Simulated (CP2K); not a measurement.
# GaNi (Pm-3m) in CP2K: reference runs

Reference runs on GaNi: the cell as given and a disturbed copy.

All numbers are computed with CP2K 2026.2; they aren't measurements. Logs are shortened: lines on timing, memory, paths and dates and some standing lists are left out, and cuts for length are marked.

**1. Starting point**

Symmetry: Pm-3m, No. 221, cubic system. The conventional cell has a = 2.886 Å, b = 2.886 Å, c = 2.886 Å, α = 90.00°, β = 90.00°, γ = 90.00°. Around Ga (site symmetry m-3m) lie 8 Ni at 2.50 Å. Ni (site symmetry m-3m) has 8 Ga at 2.50 Å as nearest neighbours.

**2. Single point, PBE, collinear spin, ferromagnetic start**

Contents of gani_scf.inp:

```
&GLOBAL
  PROJECT gani_scf
  RUN_TYPE ENERGY_FORCE
  PRINT_LEVEL LOW
&END GLOBAL
&FORCE_EVAL
  METHOD QS
  STRESS_TENSOR ANALYTICAL
  &DFT
    BASIS_SET_FILE_NAME BASIS_MOLOPT_UZH
    BASIS_SET_FILE_NAME BASIS_MOLOPT_UCL
    POTENTIAL_FILE_NAME POTENTIAL_UZH
    UKS T
    MULTIPLICITY 2
    &MGRID
      CUTOFF 600
      REL_CUTOFF 60
      NGRIDS 5
    &END MGRID
    &QS
      METHOD GPW
      EPS_DEFAULT 1.0E-10
    &END QS
    &KPOINTS
      SCHEME MONKHORST-PACK 9 9 9
      GAMMA_CENTERED T
      SYMMETRY T
      SYMMETRY_BACKEND SPGLIB
    &END KPOINTS
    &SCF
      SCF_GUESS ATOMIC
      EPS_SCF 1.0E-6
      MAX_SCF 150
      ADDED_MOS 13 14
      CHOLESKY OFF
      EPS_EIGVAL 1.0E-7
      &DIAGONALIZATION ON
        ALGORITHM STANDARD
      &END DIAGONALIZATION
      &MIXING ON
        METHOD PULAY_MIXING
        ALPHA 0.4
        BETA 1.5
        NBUFFER 6
      &END MIXING
      &SMEAR ON
        METHOD FERMI_DIRAC
        ELECTRONIC_TEMPERATURE [K] 580.226
      &END SMEAR
    &END SCF
    &XC
      &XC_FUNCTIONAL PBE
      &END XC_FUNCTIONAL
    &END XC
    &PRINT
      &KPOINTS ON
      &END KPOINTS
      &MULLIKEN ON
      &END MULLIKEN
      &MO ON
        ENERGIES T
        OCCUPATION_NUMBERS T
        &EACH
          QS_SCF 0
        &END EACH
        ADD_LAST NUMERIC
      &END MO
      &LOWDIN ON
      &END LOWDIN
      &HIRSHFELD ON
        SHAPE_FUNCTION DENSITY
      &END HIRSHFELD
    &END PRINT
  &END DFT
  &SUBSYS
    &CELL
      ABC 2.8860000000 2.8860000000 2.8860000000
      ALPHA_BETA_GAMMA 90.0000000000 90.0000000000 90.0000000000
      PERIODIC XYZ
    &END CELL
    &COORD
      SCALED
      Ga  0.0000000000 0.0000000000 0.0000000000
      Ni  0.5000000000 0.5000000000 0.5000000000
    &END COORD
    &KIND Ga
      BASIS_SET TZVP-MOLOPT-PBE-GTH-q13
      POTENTIAL GTH-PBE-q13
    &END KIND
    &KIND Ni
      BASIS_SET TZVP-MOLOPT-SR-GTH-q18
      POTENTIAL GTH-PBE-q18
      POTENTIAL_FILE_NAME GTH_POTENTIALS
      MAGNETIZATION 1.0
    &END KIND
    &PRINT
      &ATOMIC_COORDINATES ON
      &END ATOMIC_COORDINATES
      &CELL ON
      &END CELL
    &END PRINT
  &END SUBSYS
  &PRINT
    &FORCES ON
    &END FORCES
    &STRESS_TENSOR ON
    &END STRESS_TENSOR
  &END PRINT
&END FORCE_EVAL
```

Potentials or basis: POTENTIAL_UZH Ga GTH-PBE-q13; GTH_POTENTIALS Ni GTH-PBE-q18; TZVP-MOLOPT-PBE-GTH, TZVP-MOLOPT-SR-GTH basis.

On the command line:

```bash
OMP_NUM_THREADS=2 cp2k.psmp -i gani_scf.inp -o gani_scf.out
```

gani_scf.out:

```text

 CP2K| version string:                                       CP2K version 2026.2
 CP2K| Input file name                                              gani_scf.inp

 GLOBAL| Force Environment number                                              1
 GLOBAL| Basis set file name                                    BASIS_MOLOPT_UZH
 GLOBAL| Potential file name                                       POTENTIAL_UZH
 GLOBAL| MM Potential file name                                     MM_POTENTIAL
 GLOBAL| Coordinate file name                                      __STD_INPUT__
 GLOBAL| Method name                                                        CP2K
 GLOBAL| Project name                                                   gani_scf
 GLOBAL| Run type                                                   ENERGY_FORCE
 GLOBAL| FFT library                                                       FFTW3
 GLOBAL| Diagonalization library                                       ScaLAPACK
 GLOBAL| Cholesky decomposition library                                ScaLAPACK
 GLOBAL| DGEMM library                                                      BLAS
 GLOBAL| Direct generalized diagonalization requested                          F
 GLOBAL| Matrix multiplication library                                 ScaLAPACK
 GLOBAL| Global print level                                                  LOW
 GLOBAL| Total number of message passing processes                             1
 GLOBAL| Number of threads for this process                                    2
 GLOBAL| CPU model name                                                  UNKNOWN

 CELL| Volume [angstrom^3]:                                            24.037482
 CELL| Vector a [angstrom]:       2.886     0.000     0.000   |a| =     2.886000
 CELL| Vector b [angstrom]:       0.000     2.886     0.000   |b| =     2.886000
 CELL| Vector c [angstrom]:       0.000     0.000     2.886   |c| =     2.886000
 CELL| Angle (b,c), alpha [degree]:                                    90.000000
 CELL| Angle (a,c), beta  [degree]:                                    90.000000
 CELL| Angle (a,b), gamma [degree]:                                    90.000000
 CELL| Numerically orthorhombic:                                             YES
 CELL| Periodicity                                                           XYZ

 CELL_REF| Volume [angstrom^3]:                                        24.037482
 CELL_REF| Vector a [angstrom     2.886     0.000     0.000   |a| =     2.886000
 CELL_REF| Vector b [angstrom     0.000     2.886     0.000   |b| =     2.886000
 CELL_REF| Vector c [angstrom     0.000     0.000     2.886   |c| =     2.886000
 CELL_REF| Angle (b,c), alpha [degree]:                                90.000000
 CELL_REF| Angle (a,c), beta  [degree]:                                90.000000
 CELL_REF| Angle (a,b), gamma [degree]:                                90.000000
 CELL_REF| Numerically orthorhombic:                                         YES
 CELL_REF| Periodicity                                                       XYZ

[... 8 lines left out ...]
 TOTAL NUMBERS AND MAXIMUM NUMBERS

[... 132 lines left out ...]
  Total charge density on r-space grids:       -0.0000000001
  Total charge density g-space grids:          -0.0000000001

  Overlap energy of the core charge distribution:               0.00000000000207
  Self energy of the core charge distribution:               -358.43305994192252
  Core Hamiltonian energy:                                    102.59461885632430
  Hartree energy:                                              39.16049203375152
  Exchange-correlation energy:                                -27.25235904630468
  Electronic entropic energy:                                  -0.00035716898266
  Fermi energy:                                                 0.41160540127747

  Total energy:                                              -243.93066526831677
  Total energy (extrapolated to T->0):                       -243.93048668382545

 MO| ALPHA EIGENVALUES AND OCCUPATION NUMBERS FOR K POINT 1
 MO|
 MO|  Index      Eigenvalue [a.u.]        Eigenvalue [eV]             Occupation
 MO|      1              -3.473978             -94.531749               1.000000
 MO|      2              -1.880975             -51.183929               1.000000
 MO|      3              -1.880974             -51.183897               1.000000
 MO|      4              -1.880974             -51.183897               1.000000
 MO|      5              -0.150416              -4.093035               1.000000
 MO|      6              -0.150194              -4.086991               1.000000
[... 476 lines left out ...]
 MO|     28               1.563904              42.555989               0.000000
 MO|     29               1.659419              45.155095               0.000000
 MO| Sum:                                                              15.883049
 MO| E(Fermi):            0.411605 a.u.         11.200353 eV

 [... the levels of further k-points ...]

  Integrated spin density:                                          0.0000000013
  Integrated absolute spin density:                                 0.0000000235

 !-----------------------------------------------------------------------------!
                     Mulliken Population Analysis

 #  Atom  Element  Kind  Atomic population (alpha,beta) Net charge  Spin moment
       1     Ga       1         6.197294     6.197294     0.605412    -0.000000
       2     Ni       2         9.302706     9.302706    -0.605412     0.000000
 # Total charge and spin       15.500000    15.500000    -0.000000     0.000000

 !-----------------------------------------------------------------------------!

 !-----------------------------------------------------------------------------!
                           Hirshfeld Charges

  #Atom  Element  Kind  Ref Charge     Population       Spin moment  Net charge
      1       Ga     1      13.000    6.414   6.414            0.000      0.172
      2       Ni     2      18.000    9.086   9.086           -0.000     -0.172

  Total Charge                                                           -0.000
 !-----------------------------------------------------------------------------!

 LOWDIN POPULATION ANALYSIS

 #  Atom  Element  Kind  Atomic population (alpha,beta) Net charge  Spin moment
       1     Ga       1         6.523889     6.523889    -0.047777     0.000000
       2     Ni       2         8.976111     8.976111     0.047777    -0.000000
 # Total charge and spin       15.500000    15.500000    -0.000000     0.000000

 ENERGY| Total FORCE_EVAL ( QS ) energy [hartree]           -243.930652024910842

 FORCES| Atomic forces [hartree/bohr]
 FORCES|   Atom     x               y               z               |f|
 FORCES|      1  3.13689697E-09  3.13711132E-09  3.13749157E-09   5.43373200E-09
 FORCES|      2 -2.03281247E-11 -2.05235692E-11 -2.09018410E-11   3.56558060E-11
 FORCES| Sum     3.11656885E-09  3.11658775E-09  3.11658973E-09
 FORCES| Total atomic force                                       5.39807856E-09

 STRESS| Analytical stress tensor [bar]
 STRESS|                        x                   y                   z
 STRESS|      x        6.92261889854E+04   2.34099459687E-03   2.34493886281E-03
 STRESS|      y        2.34099459687E-03   6.92261971914E+04   2.33700541226E-03
 STRESS|      z        2.34493886281E-03   2.33700541226E-03   6.92262127468E+04
 STRESS| 1/3 Trace                                             6.92261996412E+04
 STRESS| Determinant                                           3.31750412468E+14

 STRESS| Eigenvectors and eigenvalues of the analytical stress tensor [bar]
 STRESS|                        1                   2                   3
 STRESS| Eigenvalues   6.92261882469E+04   6.92261972934E+04   6.92262133833E+04
 STRESS|      x           0.969366787292      0.219889178214      0.109438480429
 STRESS|      y          -0.235332524504      0.959072529989      0.157475347692
 STRESS|      z          -0.070332315510     -0.178405805747      0.981440132596
```

Run time: 3.1 min. Hardware: 2 threads of Arm Neoverse V2, shared host; peak memory 0.55 GiB.

Results:

* Free energy: -6637.6906 eV
* Pressure: 6.9 GPa
* Net moment: 0.00 μB per cell
* Absolute moment: 0.00 μB per cell
* Mulliken charges: Ga +0.61; Ni -0.61 e
* Hirshfeld charges: Ga +0.17; Ni -0.17 e

Caveat: Mulliken charges move with the basis; the basis of atomic orbitals isn't converged, which shifts pressures, moduli and gaps.

**3. Single point, PBE, collinear spin, ferromagnetic start (atoms moved at random, drawn with an rms of 0.05 Å)**

gani_scf.inp: that of step 2 with these lines changed.

```diff
@@ -17,3 +17,3 @@
       REL_CUTOFF 60
-      NGRIDS 5
+      NGRIDS 4
     &END MGRID
@@ -47,3 +47,3 @@
         METHOD FERMI_DIRAC
-        ELECTRONIC_TEMPERATURE [K] 580.226
+        ELECTRONIC_TEMPERATURE 580.23
       &END SMEAR
@@ -82,4 +82,4 @@
       SCALED
-      Ga  0.0000000000 0.0000000000 0.0000000000
-      Ni  0.5000000000 0.5000000000 0.5000000000
+      Ga  -0.0078210000 0.0028830000 0.0004720000
+      Ni  0.5151710000 0.5022260000 0.5075050000
     &END COORD
```

Potentials or basis: POTENTIAL_UZH Ga GTH-PBE-q13; GTH_POTENTIALS Ni GTH-PBE-q18; TZVP-MOLOPT-PBE-GTH, TZVP-MOLOPT-SR-GTH basis.

On the command line:

```bash
OMP_NUM_THREADS=2 cp2k.psmp -i gani_scf.inp -o gani_scf.out
```

gani_scf.out:

```text

 CP2K| version string:                                       CP2K version 2026.2
 CP2K| Input file name                                              gani_scf.inp

 GLOBAL| Force Environment number                                              1
 GLOBAL| Basis set file name                                    BASIS_MOLOPT_UZH
 GLOBAL| Potential file name                                       POTENTIAL_UZH
 GLOBAL| MM Potential file name                                     MM_POTENTIAL
 GLOBAL| Coordinate file name                                      __STD_INPUT__
 GLOBAL| Method name                                                        CP2K
 GLOBAL| Project name                                                   gani_scf
 GLOBAL| Run type                                                   ENERGY_FORCE
 GLOBAL| FFT library                                                       FFTW3
 GLOBAL| Diagonalization library                                       ScaLAPACK
 GLOBAL| Cholesky decomposition library                                ScaLAPACK
 GLOBAL| DGEMM library                                                      BLAS
 GLOBAL| Direct generalized diagonalization requested                          F
 GLOBAL| Matrix multiplication library                                 ScaLAPACK
 GLOBAL| Global print level                                                  LOW
 GLOBAL| Total number of message passing processes                             1
 GLOBAL| Number of threads for this process                                    2
 GLOBAL| CPU model name                                                  UNKNOWN

 CELL| Volume [angstrom^3]:                                            24.037482
 CELL| Vector a [angstrom]:       2.886     0.000     0.000   |a| =     2.886000
 CELL| Vector b [angstrom]:       0.000     2.886     0.000   |b| =     2.886000
 CELL| Vector c [angstrom]:       0.000     0.000     2.886   |c| =     2.886000
[... 682 lines left out ...]

 !-----------------------------------------------------------------------------!
                           Hirshfeld Charges

  #Atom  Element  Kind  Ref Charge     Population       Spin moment  Net charge
      1       Ga     1      13.000    6.414   6.414           -0.000      0.172
      2       Ni     2      18.000    9.086   9.086            0.000     -0.172

  Total Charge                                                           -0.000
 !-----------------------------------------------------------------------------!

 LOWDIN POPULATION ANALYSIS

 #  Atom  Element  Kind  Atomic population (alpha,beta) Net charge  Spin moment
       1     Ga       1         6.523905     6.523906    -0.047811    -0.000000
       2     Ni       2         8.976095     8.976094     0.047811     0.000000
 # Total charge and spin       15.500000    15.500000    -0.000000     0.000000

 ENERGY| Total FORCE_EVAL ( QS ) energy [hartree]           -243.930105383274707

 FORCES| Atomic forces [hartree/bohr]
 FORCES|   Atom     x               y               z               |f|
 FORCES|      1  5.18831227E-03  1.56027657E-03  2.58454217E-03   6.00274149E-03
 FORCES|      2 -5.21953842E-03 -1.01603211E-03 -4.20682785E-03   6.78036158E-03
 FORCES| Sum    -3.12261531E-05  5.44244458E-04 -1.62228568E-03
 FORCES| Total atomic force                                       1.71142862E-03

 STRESS| Analytical stress tensor [bar]
 STRESS|                        x                   y                   z
 STRESS|      x        7.19472143745E+04  -2.37842984021E+02   2.33117640690E+03
 STRESS|      y       -2.37842984021E+02   7.44004602281E+04  -7.66564868188E+01
 STRESS|      z        2.33117640690E+03  -7.66564868188E+01   7.40271409959E+04
 STRESS| 1/3 Trace                                             7.34582718661E+04
 STRESS| Determinant                                           3.95851470890E+14

 STRESS| Eigenvectors and eigenvalues of the analytical stress tensor [bar]
 STRESS|                        1                   2                   3
 STRESS| Eigenvalues   7.04282703300E+04   7.43745574847E+04   7.55719877837E+04
 STRESS|      x           0.839027023116      0.056106448262      0.541189172974
 STRESS|      y           0.039766535615      0.985685064101     -0.163840095989
 STRESS|      z          -0.542634570523      0.158987486526      0.824785245989
```

It took 5.3 min on 2 threads of Arm Neoverse V2, shared host; peak memory 0.72 GiB.

Results:

* Free energy: -6637.6757 eV
* Pressure: 7.3 GPa
* Net moment: 0.00 μB per cell
* Absolute moment: 0.00 μB per cell
* Mulliken charges: Ga +0.60; Ni -0.60 e
* Hirshfeld charges: Ga +0.17; Ni -0.17 e

Stress tensor (GPa, compression positive):
```
 7.19 -0.02  0.23
-0.02  7.44 -0.01
 0.23 -0.01  7.40
```

Caveat: Mulliken charges move with the basis; the magnetic or orbital state may not be the lowest; the basis of atomic orbitals isn't converged, which shifts pressures, moduli and gaps.
